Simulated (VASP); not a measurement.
Input of a VASP 6.6.1 run:

File POSCAR:

```
TaC
1.0
    0.0000000000      2.2230000000      2.2230000000
    2.2230000000      0.0000000000      2.2230000000
    2.2230000000      2.2230000000      0.0000000000
Ta C
1 1
Direct
    0.0000000000      0.0000000000      0.0000000000
    0.5000000000      0.5000000000      0.5000000000
```

The input INCAR.step1:

```
PREC = Accurate
ENCUT = 600
EDIFF = 1E-8
ISMEAR = 0
SIGMA = 0.02
LREAL = F
LASPH = T
NELM = 80
ALGO = Normal
ISIF = 3
LWAVE = F
LCHARG = F
GGA = PE
IBRION = 2
NSW = 40
EDIFFG = -0.002
```

INCAR.step2

```
PREC = Accurate
ENCUT = 600
EDIFF = 1E-8
ISMEAR = 0
SIGMA = 0.02
LREAL = F
LASPH = T
NELM = 80
ALGO = Normal
ISIF = 2
LWAVE = F
LCHARG = F
GGA = PE
IBRION = 8
NSW = 1
```

File KPOINTS:

```
regular mesh
0
Gamma
  7 7 7
```

Potentials or basis: VASP PAW PBE potentials, release 64 (Ta_pv, C).

Run with:

```sh
$ cat potpaw_PBE.64/Ta_pv/POTCAR potpaw_PBE.64/C/POTCAR > POTCAR
$ cp INCAR.step1 INCAR
$ mpirun -np 1 vasp_std > vasp.out
$ cp CONTCAR POSCAR
$ cp INCAR.step2 INCAR
$ mpirun -np 1 vasp_std > vasp.out
```

What does it give for the highest phonon frequency at Γ, LO-TO splitting left out?

540 cm⁻¹.

Estimate the relaxed volume.

11.22 Å³/atom.

What does it give for the relaxed cell?

a = 3.166 Å, b = 3.166 Å, c = 3.166 Å, α = 60.00°, β = 60.00°, γ = 60.00°.

Phonon frequencies in cm⁻¹ (negative: imaginary):
```csv
q point,frequencies
"(0.000, 0.000, 0.000)",0 0 0 540 540 540
```

Spin-orbit coupling is left out, which matters for the levels of Ta.

Cost: the PBE phonon run behind this took 78 s of wall time on one MPI rank of Intel Xeon Platinum 8559C (Emerald Rapids). The host was shared, so the time is rough.
